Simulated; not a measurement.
# Computed properties of Cs₂TiW₃O₁₂ (R-3m)

All numbers come from an electronic-structure code. No magnetic order and no zero-point or thermal motion.

Cs₂TiW₃O₁₂ (R-3m) from a database of computed structures, relaxed with r2SCAN. Space group R-3m (No. 166), trigonal; a = 7.283 Å, c = 17.699 Å in the conventional setting, 15.06 Å³ an atom. Cs has 18 O at 3.21–3.76 Å; Ti has 6 O at 1.95 Å; W has 6 O at 1.87–1.93 Å; O has 2 W at 1.93 Å and 3 Cs at 3.27–3.76 Å; O has 1 W at 1.87 Å and 1 Ti at 1.95 Å and 3 Cs at 3.21–3.71 Å.

```cif
data_structure
_symmetry_space_group_name_H-M 'P 1'
_symmetry_Int_Tables_number 1
_cell_length_a 7.2449
_cell_length_b 7.2449
_cell_length_c 7.2449
_cell_angle_alpha 60.352
_cell_angle_beta 60.352
_cell_angle_gamma 60.352
_cell_volume 271.04
loop_
_atom_site_label
_atom_site_type_symbol
_atom_site_fract_x
_atom_site_fract_y
_atom_site_fract_z
_atom_site_occupancy
Cs1 Cs 0.62899 0.62899 0.62899 1
Cs2 Cs 0.37101 0.37101 0.37101 1
Ti1 Ti 0.00000 0.00000 0.00000 1
W1 W 0.50000 0.00000 0.00000 1
W2 W 0.00000 0.00000 0.50000 1
W3 W 0.00000 0.50000 0.00000 1
O1 O 0.94158 0.31108 0.31108 1
O2 O 0.31368 0.94110 0.94110 1
O3 O 0.31108 0.31108 0.94158 1
O4 O 0.94110 0.94110 0.31368 1
O5 O 0.94110 0.31368 0.94110 1
O6 O 0.31108 0.94158 0.31108 1
O7 O 0.05842 0.68892 0.68892 1
O8 O 0.68632 0.05890 0.05890 1
O9 O 0.68892 0.68892 0.05842 1
O10 O 0.05890 0.05890 0.68632 1
O11 O 0.05890 0.68632 0.05890 1
O12 O 0.68892 0.05842 0.68892 1
```

Relaxed lattice by functional, symmetry kept:

| functional | k mesh | a (Å) | c (Å) | volume (Å³/atom) |
| --- | --- | --- | --- | --- |
| PBE | 4×4×4 | 7.350 | 17.873 | 15.48 |
| r2SCAN | 4×4×4 | 7.283 | 17.699 | 15.06 |

On this one geometry the levels give:
```
  level  k mesh  gap (eV)      kind            edges  least direct gap (eV)
    PBE   4×4×4      2.64  indirect  S₂–F (0.10) → Γ                   2.70
PBE+SOC   4×4×4      2.48  indirect  S₂–F (0.16) → Γ                   2.59
 r2SCAN   4×4×4      2.93  indirect  S₂–F (0.16) → Γ                   3.00
  HSE06   4×4×4      3.85  indirect            T → Γ                   3.97
   PBE0   4×4×4      4.59  indirect            T → Γ                   4.71
```
PBE: smearing of 0.02 eV; the others have fixed occupations.
Wave cutoffs: 420 eV, 500 eV (r2SCAN).
Points off the special ones are mesh points or PBE's searched band edges, reused at the other levels.

With HSE06 the valence top lies at T and the conduction bottom at Γ, 3.85 eV higher; the smallest vertical gap, at Γ–S₀ (0.90 of the way from Γ), is 3.97 eV. Spin-orbit coupling changes the PBE gap by -0.156 eV, to 2.48 eV.

r2SCAN covers 24 % of the step from PBE to HSE06. Spin-orbit coupling moves PBE's least or direct gap by up to 0.156 eV, so it has to be included where a tenth of an eV counts. Among these functionals the gap stays indirect.

r2SCAN (ground state on 4×4×4): ε∞: 5.36 along x and y, 5.37 along z. Born charges, averaged over directions: Cs +1.41, Ti +7.91, W +9.64, O -3.35 to -3.26 e. The program notes that the ground state's band table doesn't vouch for all the bands that the response reads.

Only the levels marked +SOC include spin-orbit coupling.

Cost: 8 timed runs behind this (inputs of 18 atoms) needed 4.3 s to 2.2 min of wall time each (median 10 s), on one NVIDIA H100 GPU, with 4 threads of AMD EPYC 7R13 (Zen 3). For example: PBE band structure, 4.3 s; r2SCAN single point, 5.1 s; PBE relaxation, 10 s; r2SCAN relaxation, 10 s; PBE0 single point, 2 min; HSE06 single point, 2.2 min. Each time covers all that its run computed. The hosts were shared, so the times are rough. The program was a development build.
